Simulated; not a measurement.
Input and command of a calculation (plane waves; scalar-relativistic PAW potentials unless the input names others):

```yaml
crystal:
  lattice:
    - [1.90155, -1.90155, 0.0]
    - [1.90155, 0.0, -1.90155]
    - [7.4329949192, 7.4329949192, 7.4329949192]
  atoms:
    - { symbol: Rh, position: [0.6666666667, 0.6666666667, 0.0852581277], spin: 2.0 }
    - { symbol: Rh, position: [0.0, 0.0, 0.938009955] }
    - { symbol: Rh, position: [0.3333333333, 0.3333333333, 0.2558084932] }
    - { symbol: Rh, position: [0.6666666667, 0.6666666667, 0.5969092241] }
    - { symbol: Rh, position: [0.0, 0.0, 0.4263588586] }
    - { symbol: Rh, position: [0.3333333333, 0.3333333333, 0.7674595896] }
basis:
  ecutwfc: 420
kpoints:
  mp_grid: { grid: [20, 20, 4] }
hamiltonian:
  xc: pbe
scf:
  occupations: { method: gaussian, width: 0.15 }
  max_iter: 60
output:
  forces: true
  eigenvalues: true
  stress: true
```

```bash
dft run input.yaml --threads 2 --pin off --max-ram 5120MiB --backend cpu --events-out ev --progress --plain --runs-dir out
```

Problem. What is wrong with this input?

Solution. The program refuses it, because of a moment without spin polarisation (crystal.atoms[0].spin: not typed → 2.0). Without that key it is accepted.

Abridged log:
```
Error: inconsistent input (magnetization.spin_polarized): false but per-atom `spin:`, `per_species`, `initial_magnetization`, `magnetic_field`, or `spin_locking` is set
```